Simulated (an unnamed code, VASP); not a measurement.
# Cross-check of Li28F27 (start site: Li_i (8-fold void)) between VASP and the unnamed code

One calculation is typed for both programs; each brings its own data sets. How far apart do they land? The cell is taken from a series of runs on this material, whose earlier steps may have relaxed, scaled, displaced or heated it; both programs get it as it stands.

Program: the unnamed code. Level of theory: plane waves, with VASP 6.6.1 beside it; HSE06. Results are calculated unless marked as measured.

**1. Set-up**

The cell holds 55 atoms: 28 Li and 27 F. Cell: a = 8.499 Å, b = 8.499 Å, c = 8.499 Å, α = 60.0°, β = 60.0°, γ = 60.0°. It derives from LiF (LiF (Fm-3m)). Nearest the centre at fractional (0.083, 0.750, 0.750): Li28 at 0.62 Å, F55 at 1.73 Å, F34 at 1.74 Å, F36 at 1.74 Å, F37 at 1.86 Å, Li7 at 1.89 Å, Li3 at 1.89 Å, Li18 at 1.90 Å. The cell carries charge −1.

Structure file:

```xyz
55
Lattice="0.0000 6.0099 6.0099 6.0099 0.0000 6.0099 6.0099 6.0099 0.0000" Properties=species:S:1:pos:R:3 pbc="T T T"
Li    0.0384    0.0320    0.0329
Li    8.0264    2.0952    5.9599
Li    4.1304    9.9978    6.1399
Li    8.0264    5.9588    2.0960
Li    3.9958    2.0100    2.0110
Li    5.9128    4.0638    1.9128
Li    4.1304    6.1390    9.9987
Li    5.9128    1.9119    4.0646
Li    7.4012    9.4122    9.4130
Li    0.0210    2.0303    2.0313
Li    2.0206    4.0295    2.0734
Li    4.0322    6.0407    2.0470
Li    2.0206    2.0725    4.0304
Li    3.9689    4.0214    4.0222
Li    6.0940    5.9561    4.0263
Li    4.0322    2.0462    6.0416
Li    6.0939    4.0254    5.9571
Li    7.9869    6.1389    6.1396
Li    0.0626    4.0294    4.0303
Li    2.0126    5.9792    4.0226
Li    9.9587    8.1019   10.0362
Li    2.0126    4.0216    5.9800
Li    4.0114    6.0209    6.0218
Li    6.0105    8.0192    6.0050
Li    9.9586   10.0353    8.1030
Li    6.0105    6.0040    8.0200
Li    8.0640    7.9214    7.9223
Li    8.6487    4.6500    4.6509
F     2.0135    2.0276    2.0285
F     4.0149    4.0259    2.0278
F     6.0208    6.0511    2.0205
F     4.0150    2.0269    4.0267
F     5.7257    3.8396    3.8405
F     8.2126    6.3248    4.2090
F     6.0208    2.0196    6.0520
F     8.2125    4.2078    6.3257
F    10.0872    6.0842    6.0852
F     2.0163    4.0256    4.0265
F     4.0146    6.0233    4.0293
F     6.0284    8.0370    4.0233
F     4.0146    4.0284    6.0242
F     6.0002    6.0315    6.0324
F     8.0260    8.0369    6.0247
F     6.0284    4.0224    8.0379
F     8.0260    6.0238    8.0377
F    10.0510    8.0304    8.0313
F     2.0195    6.0236    6.0245
F     4.0216    8.0105    6.0313
F     6.0282   10.0354    6.0244
F     4.0216    6.0304    8.0114
F     5.9673    7.9752    7.9761
F     7.8464    9.8517    7.7391
F     6.0282    6.0235   10.0363
F     7.8464    7.7383    9.8526
F    10.3223   10.2151   10.2161
```

**2. The unnamed code: single point, HSE06**

The unnamed code runs on its PAW soft_1 files.

With cell and atoms fixed, the geometry can't cause a difference; cores, projectors, grids and the points listed under the comparison can.

input.yaml

```yaml
crystal:
  checkpoint: "../qm1.hrelax.run"
  host: checkpoint
total_charge: -1
basis:
  ecutwfc: 420
  xc_grid: 2
hamiltonian:
  xc: hse06
  pseudopotentials: { kind: paw, paw: { folder: soft_1 } }
kpoints:
  mp_grid: { grid: [1, 1, 1] }
scf:
  occupations: { method: fixed }
  max_iter: 60
output:
  forces: true
  charged_corrections:
    epsilon: 2.09
    static_epsilon: 9.46
    defect_position: [0.083333, 0.75, 0.75]
  eigenvalues: true
  eigenstates: { localisation: true }
  populations: true
checkpoint:
  read: "../qm1.hrelax.run"
  write: "../qm1.hyb.run"
  compress: false
  write_wavefunctions: false
  write_every: 100000
```

Launch:

```bash
dft run input.yaml --threads 4 --pin off --max-ram 14131MiB --backend cpu --events-out ev --progress --plain --runs-dir out
```

Numbers of over 12 decimals in the logs are rounded to 6 here.

The program printed:

```text
crystal.checkpoint: the structure is that of <dir>, a `relax` run, at its step 3: its result, under hse06 at a charge of -1 e; 55 atoms read, 0 with a starting moment; crystal.structure_sha256 for this input is
exact exchange: scf.exx.singularity resolves to wigner_seitz, which cuts the screened interaction at the faces of the exchange supercell's Wigner-Seitz cell, so that each pair interacts once, at the shortest of its separations (the periodic images that this leaves out come, for a point-like exchange hole, to about 0.064 eV on a filled level). The cut falls within the interaction's reach, and what an exchange supercel [...]
Engine: dft, aarch64-unknown-linux-gnu
Pseudopotentials: kind: paw
Pseudopotential: Li, paw, valence charge 3, recommended cutoff 420 eV (normal), soft_1/Li.paw
Pseudopotential: F, paw, valence charge 7, recommended cutoff 420 eV (normal), soft_1/F.paw
Functional definition: HSE06
  parameter a = 0.25
  parameter omega = 0.11/bohr
  exchange = pbe_x - a*pbe_x_sr(omega) + a*exact_x_sr(omega)
  correlation = pbe_c
davidson cushion auto → on  (no smearing: the cushion is to keep the highest requested band from converging to the state above it; pin scf.eigensolver.cushion to override)
Crystal: 55 atoms, lattice volume = 434.138 Å³
Basis set: ecut = 420 eV, 8441 PW (Γ), exchange–correlation on 120×120×120 points (8 copies of the dense FFT grid, shifted against one another)
Bands: 192, of which v1, the nominal top of the filled ones, is band 137 counted from 1 (136 counted from 0)
Symmetry: 1 space group operations
Space group: P1 (ITA 1), of the structure as read, at distance tolerance 7.6e-5 Å
k-points: 1
Non-local potential: Li, projectors of the file, l = 0: 3, l = 1: 2, l = 2: 1
Non-local potential: F, projectors of the file, l = 0: 2, l = 1: 2, l = 2: 1
PAW form: soft (Blöchl's): semilocal exchange-correlation on the pseudo side does not see the compensation charge
PAW frozen core: F, regenerated for the run's functional, and the local potential with it (the file was generated under x = pbe(κ = 0.804, μ = 0.219515), c = pbe(β = 0.066725))
PAW one-centre angular grid: Li, 110 points (default); XC on 160 Gauss nodes
PAW one-centre angular grid: F, 110 points (default); XC on 64 Gauss nodes
Initial density: read from a saved state, or passed on in memory by an earlier SCF of this step, an earlier step, the calling program or the single point that the run made first
Stability of the state it starts from, as read at its close in the unpolarized treatment: not read, because the functional holds exact exchange (a hybrid, or Hartree-Fock), whose exchange loop this test does not read (fock_operator)
Initial wavefunctions: those read from a saved state, or passed on in memory by an earlier step or the calling program
Functional: x = pbe(κ = 0.804, μ = 0.219515) + 0.25 (exact − pbe) at short range (hse, ω = 0.207870 Å⁻¹), c = pbe(β = 0.066725); HSE06 as pw.x's `hse` composes it (authors' and Libxc's form: `xc: wpbeh`)
Exchange kernel: α = 0.2500, screened, ω = 0.2079 Å⁻¹, Wigner–Seitz truncation, v(0) = 756.1773 eV·Å³, q-mesh 1×1×1, nearest image of the exchange supercell L = 8.50 Å, pair-density grid 36×36×36, without the augmentation charges, whose exchange is taken in its separable form (sized by the pseudopotential files, 48×48×48 at the most)
Frozen-core exchange: fock
iter 1 solved again at ethr=3.79e-11 eV; its pass at ethr=1.00e-1 eV (dr2=1.04e-7 eV) is discarded
SCF iter   1: F=—  HF=-27624.512853 eV  |F-HF|=—  |Δ(HF+E_count)|=         —  Δρ=4.35e-6  dr2=1.12e-7  ethr=3.79e-11  ⟨swp⟩=14.0  Hψ=790  notcnv=0
preconditioner: auto → none  [insulator: Δε(μ)=2.242 eV  Ē_g=18.163 eV  n_scr=112 (ndim 8)  ℏωp=22.8 eV  f_vac=0.000]
SCF iter   2: F=-27624.512853 eV  HF=-27624.512853 eV  |F-HF|=3.25e-8  |Δ(HF+E_count)|=   1.82e-8  Δρ=2.43e-6  dr2=3.86e-8  ethr=3.79e-11  ⟨swp⟩=5.0  Hψ=533  notcnv=0
SCF 1 converged in 2 iterations: F = -27624.512853 eV  dr2 = 3.86e-8
[...]
SCF iter   4: F=—  HF=-27624.512853 eV  |F-HF|=—  |Δ(HF+E_count)|=   1.86e-9  Δρ=3.89e-7  dr2=1.33e-9  ethr=4.26e-12 (applied; sched 1.00e-12)  ⟨swp⟩=10.0  Hψ=440  notcnv=0
SCF iter   5: F=-27624.512853 eV  HF=-27624.512853 eV  |F-HF|=2.15e-10  |Δ(HF+E_count)|=  2.58e-10  Δρ=1.67e-7  dr2=2.59e-10  ethr=4.23e-12 (applied; sched 1.00e-12)  ⟨swp⟩=10.0  Hψ=437  notcnv=0
SCF 2 converged in 5 iterations: F = -27624.512853 eV  dr2 = 2.59e-10
  Residual-converged pass: ⟨swp⟩=2.0  Hψ=368  notcnv=0  max |occ|·‖R‖ = 1.9e-7 eV (tolerance 2.7e-7 eV)  dr2=2.55e-10  dr2_onsite=3.15e-12  max |Δocc| = 0.0e0
hybrid outer 2: dexx = +2.283e-9 eV, tail = 5.24e-10 eV, Δε = 8.08e-5 eV (about 1.10e-5 eV left of the loop's levels), ΔF = 2.96e-4 eV/Å (tail 8.11e-5)
hybrid SCF converged: 2 outer / 7 inner (+0 warm-up), last move |dexx| = 2.28e-9 eV, tail = 5.24e-10 eV
Stability not checked: this state was not tested for a lower state beside it, because the functional holds exact exchange (a hybrid, or Hartree-Fock), whose exchange loop this test does not read (fock_operator; see scf.lower_state_search)
Free energy (F): -27624.512853 eV
Frozen-core exchange: fock
Harris-Foulkes:  -27624.512853 eV  (|F-HF|=2.15e-10)
Internal energy: -27624.512853 eV  (E = F + TS)
E sigma→0 (E₀):  -27624.512853 eV
Fermi energy:    9.139494 eV
--- Per-component energies (eV) ---
  E_band       = -3875.731856
  E_kinetic    = 5941.373550
  E_local      = -17905.933264  (includes V_loc(G=0)·N_el)
  E_nonlocal   = 1778.186364
  E_hartree    = 6282.101158
  E_xc         = -1910.267666
  E_vxc        = -2431.454687  (∫ρ·V_xc dr)
  E_exx        = -1051.615968  (= α·E_x^exact, valence–valence)
  E_paw        = -5645.560143  (= ΣΔE_a)
  E_vpaw       = -1718.900705  (= ΣTr[D̂ρ^β])
  E_aug_tail   = 0.026477  (compensation charges beyond the density's cutoff)
  E_ewald      = -15112.008019
  E_core_change = -0.815340  (= ΣΔE_core)
  E_smearing   = -0.000000  (= −TS)
  E_closure    = 0.000000  (closes the sum)
  E_deformation_potential = -16.159297  (in the stress; not in F)
  Σ components = -27624.512853   (vs F -27624.512853, Δ=0.00e0)
--- Forces (eV/Å), atoms counted from 1 ---
  atom   1  Li    -0.00074428    -0.00217232    -0.00218638
  atom   2  F      0.00512560     0.00269237     0.00272786
  atom   3  Li    -0.00001199     0.00057331    -0.00081555
  atom   4  F      0.00465308    -0.00086476    -0.00472353
  atom   5  Li     0.00541077    -0.00106503     0.00546665
  atom   6  F      0.01232792     0.00465532     0.01267730
  atom   7  Li     0.00001147    -0.00059276     0.00061478
  atom   8  F      0.00457959    -0.00457497    -0.00076226
  atom   9  Li     0.00046958     0.00241226     0.00236939
  atom  10  F      0.01724718    -0.00554923    -0.00540810
  atom  11  Li    -0.00471650     0.00071147    -0.00596618
  atom  12  F      0.00536833    -0.01704165     0.00594911
  atom  13  Li     0.00535345     0.00541775    -0.00094836
  atom  14  F      0.01247582     0.01269545     0.00465855
  atom  15  Li    -0.00478395    -0.00585639     0.00079879
  atom  16  F      0.00529345     0.00620011    -0.01692867
  atom  17  Li     0.01558685     0.01550029     0.01570208
  atom  18  F      0.01242851     0.01339051     0.01336129
  atom  19  Li     0.00804245     0.00793703     0.00793887
  atom  20  F     -0.00044633     0.00007924     0.00001815
  atom  21  Li    -0.00267268    -0.00207709     0.01011529
  atom  22  F     -0.00271542    -0.00337635    -0.00498758
  atom  23  Li    -0.00224306    -0.00164758    -0.00046387
  atom  24  F      0.00344042     0.00296520     0.00513681
[...]
atom  48  F     -0.00619238    -0.00514109     0.01674380
  atom  49  Li    -0.00115899    -0.00022876     0.00084234
  atom  50  F     -0.00491964     0.00516143     0.00000530
  atom  51  Li     0.00185582     0.00059389     0.00216435
  atom  52  F     -0.00612964     0.01674347    -0.00506323
  atom  53  Li     0.00056213    -0.00518106    -0.00529486
  atom  54  F     -0.01670342     0.00637195     0.00638772
  atom  55  Li    -0.01472509    -0.01600868    -0.01615610
  max |Σ_I F_I| component: 1.71e-5 eV/Å
--- Charged-cell corrections in eV (Makov–Payne, q = -1.000 e, ε = 2.090 of the electrons, 9.460 with the ions) ---
  F (periodic)     = -27624.512853  (uncorrected; the corrections below are reported, never added to it)
  E_corr1          = +1.314032  (monopole, q²α_M/2εL)
  F Makov-Payne    = n/a  (the rows are of the electrons' constant alone; dft place-levels tells what screens the charge)
  no potential alignment in this run, which stands beside a crystal: run the host's input off dft write-host-input, and read the two finished runs by dft place-levels (neither reads a slab, a wire or a sheet, whose cell leaves a vacuum)
--- Band table (eV) ---
  k-point 0: bands = [... 133 lower, -0.3861, -0.3852, -0.2849, 9.1395, 11.3813, 11.7451, 11.7452, 12.4959, ... 51 higher]
--- Löwdin populations: 55 sites ---
  site symbol       q [e]
     0     Li      2.2136
     1      F      7.7476
     2     Li      2.2564
     3      F      7.7470
     4     Li      2.2232
     5      F      7.7473
     6     Li      2.2565
     7      F      7.7470
     8     Li      2.2136
     9      F      7.7607
    10     Li      2.2233
    11      F      7.7607
    12     Li      2.2232
    13      F      7.7473
    14     Li      2.2233
    15      F      7.7606
    16     Li      2.6599
    17      F      7.7464
    18     Li      2.2148
    19      F      7.7430
    20     Li      2.2122
    21      F      7.7476
    22     Li      2.2136
    23      F      7.7476
[...]
47      F      7.7605
    48     Li      2.2551
    49      F      7.7470
    50     Li      2.2136
    51      F      7.7605
    52     Li      2.2231
    53      F      7.7604
    54     Li      2.6598
  spilling = 0.005719 (of n_electrons = 274.000000)
```

Wall time 26 s (4 threads of Arm Neoverse V1, shared host); peak memory 0.96 GiB.

Reading the cycles: dr2 is the Hartree energy of the density residual (eV), the measure of convergence; HF is the Harris–Foulkes estimate of the energy, which meets the free energy F at convergence.

(Part 1 of 2 ends here.)

[Lines on the potential files, build, host, timing and source positions are cut from VASP's logs without a mark.]

[Logs are printed without paths, hosts, clocks, repeated set-up lines and the standing remarks that a program may print on its own settings, such as how far it seeks lower states.]

[Hosts, paths, dates, database ids (printed as entryN), source tags and the programs' standing remarks are cut or masked in the printed files.]

[VASP runs that did not converge can be left out without a line of their own.]
